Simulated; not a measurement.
Energy ranking of SiAs2 structures

Theory: DFT PBE, scalar-relativistic, plane waves, PAW. Settings: cutoff 420 eV, Γ-centred meshes no coarser than 0.19 Å⁻¹ for metals and 0.3 Å⁻¹ for insulators (2π included), Gaussian smearing.

All energies are static (0 K, no zero-point motion). Only the structures computed here compete, so a lower one can exist. The k mesh leaves about 4 meV/atom of noise in metals. No dispersion correction is applied, so the spacing between layers, chains or molecules is poorly fixed, and with it the volume and density (SiAs2 Pbam, SiAs2 I4/mmm). No run is spin-polarised.

```
#                   started from         space group  atoms  V (Å³/atom)  ΔE (meV/atom)  gap on mesh (eV)
1                  database cell       Pbam (No. 55)     24         26.0              0              1.17
2                  database cell      Pa-3 (No. 205)     12         19.0            129              0.00
3  sites of a reported LaI2 cell    I4/mmm (No. 139)      3         20.5            460              0.00
4                    rutile type  P4_2/mnm (No. 136)      6         21.1            509              0.00
5                      Fe2P type     P-62m (No. 189)      9         18.6            529              0.00
6                  fluorite type     Fm-3m (No. 225)      3         19.9            540              0.00
```

The lowest structure: Space group Pbam (No. 55), orthorhombic, a = 10.561 Å, b = 16.025 Å, c = 3.681 Å. Si on Wyckoff site g (4 atoms of the primitive cell) has 4 As at 2.41–2.45 Å; Si on Wyckoff site h (4 atoms of the primitive cell) has 4 As at 2.39–2.40 Å; As on Wyckoff site g (4 atoms of the primitive cell) has 1 Si at 2.45 Å and 2 As at 2.50 Å; As on Wyckoff site h (4 atoms of the primitive cell) has 1 Si at 2.40 Å and 2 As at 2.50 Å; around As on Wyckoff site g (4 atoms of the primitive cell) lie 3 Si at 2.40–2.41 Å. Its energy against the elements is -0.088 eV/atom. Energies over the elements count from the lowest elemental structures computed at the same level, with no empirical corrections.

```xyz
24
Lattice="10.5609 0.0000 0.0000 0.0000 16.0250 0.0000 0.0000 0.0000 3.6809" Properties=species:S:1:pos:R:3 pbc="T T T"
Si    7.3880    4.2903    0.0000
Si    3.1729   11.7348    0.0000
Si    8.4533   12.3028    0.0000
Si    2.1076    3.7223    0.0000
Si    9.6702    2.5699    1.8405
Si    0.8907   13.4551    1.8405
Si    6.1712   10.5824    1.8405
Si    4.3898    5.4426    1.8405
As    6.5035    2.0068    0.0000
As    4.0574   14.0182    0.0000
As    9.3379   10.0193    0.0000
As    1.2230    6.0057    0.0000
As    7.8592    0.9899    1.8405
As    2.7017   15.0351    1.8405
As    7.9821    9.0025    1.8405
As    2.5788    7.0226    1.8405
As    5.7842    6.0859    0.0000
As    4.7767    9.9392    0.0000
As   10.0572   14.0984    0.0000
As    0.5037    1.9267    0.0000
As    8.8472    4.8097    1.8405
As    1.7137   11.2153    1.8405
As    6.9942   12.8222    1.8405
As    3.5667    3.2028    1.8405
```

The second: Space group Pa-3 (No. 205), cubic, a = 6.104 Å. Si is coordinated by 6 As at 2.55 Å; As has 1 As at 2.44 Å and 3 Si at 2.55 Å.

Cost: 11 of the runs behind this (inputs of 2 to 24 atoms) needed 1.4 s to 11 min of wall time each (median 70 s), on 1 to 4 threads of various Arm Neoverse and Intel Xeon processors (where recorded). Launch command of the longest: `dft run input.yaml --threads 4 --pin off --max-ram 10240MiB --backend cpu --events-out ev --progress --plain --runs-dir out`. Some hosts were shared, and the program was a development build.
